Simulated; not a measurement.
The system is Te2Au.

```
Au Te
1.0
     3.59735   -2.20730    0.00000
     3.59735    2.20730    0.00000
    -0.00336    0.00000    5.07030
Au Te
1 2
Direct
  0.00000 0.00000 0.00000
  0.31065 0.31065 0.71167
  0.68935 0.68935 0.28833
```

Program: an electronic-structure code. Alike in all runs: task band structure; potentials or basis built-in PAW; cell as given; cutoff (eV) 420; smearing fermi-dirac 0.05 eV.

Problem. Order these runs on this cell by their pressure, lowest first.
A. level BLYP; spin off; k mesh 7 × 7 × 5
B. level LDA; spin SOC, no magnetisation; k mesh 5 × 5 × 4
C. level PBEsol; spin off; k mesh 7 × 7 × 5

Solution. B (-4.1 GPa), C (-2.4 GPa), A (7.0 GPa).

Caveats: the PAW data sets come from PBE, with cores solved anew for the run's functional, which leaves a small shift of forces and pressure; the potentials were made for another functional, which shifts forces and pressure (some runs).

Not every run made on this cell is shown here.

Timing: 3 timed runs behind this (inputs of 3 atoms) took 11 s to 2.3 min of wall time each, on 2 threads of Arm Neoverse V1. The hosts were shared with other jobs. The program was a development build.
